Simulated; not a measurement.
# Gd2InNi2: what a change of hamiltonian.xc, scf.eigensolver.kind, basis.ecutwfc does

All numbers are calculated (PBE, collinear spin, no spin-orbit coupling; PAW set soft_2, 420 eV, k-mesh 8×8×8), not measured. These are the settings of the reference run.

Cell:

```xyz
5
Lattice="1.9591 -7.1662 0.0000 1.9591 7.1662 0.0000 0.0000 0.0000 3.7628" Properties=species:S:1:pos:R:3 pbc="T T T"
In    0.0000    0.0000    0.0000
Gd    1.9591    1.9696    1.8814
Gd    1.9591   -1.9696    1.8814
Ni    1.9591    4.3115    0.0000
Ni    1.9591   -4.3115    0.0000
```

The reference run of this cell is solved again as a single point with these keys changed:

| key | reference run | changed run |
| --- | --- | --- |
| hamiltonian.xc | pbe | rpbe |
| scf.eigensolver.kind | not typed | davidson |
| basis.ecutwfc | 420 | 51.4 Ry |

Question: How far do the results move?

Answer: 

| quantity | reference run | changed run |
| --- | --- | --- |
| pressure (GPa) | 0.0 | 2.7 |
| largest force (eV/Å) | 0.00 | 0.08 |
| gap on the mesh (eV) | 0.00 | 0.00 |
| moment of the cell (μB) | 14.13 | 14.13 |

The Hamiltonian isn't the same, so energies aren't compared. It took 20 iterations.

Caveats: the reference run: Gd without a U keeps its half-filled shell, but its 4f levels lie too near the Fermi level; the reference run: open f or d shells may hold a state above the lowest; a single point, atoms not relaxed again.

Time and hardware: of two timed runs behind this (inputs of 5 atoms), the shorter took 1.9 min of wall time and the longer 4.6 min, on 8 threads of AMD EPYC 7571. Among them: PBE cell relaxation, 4.6 min. Launch command: `dft run input.yaml --threads 8 --pin off --max-ram 14336MiB --backend cpu --events-out ev --progress --plain --runs-dir out`. The hosts were shared, so the times are rough. The program was a development build.
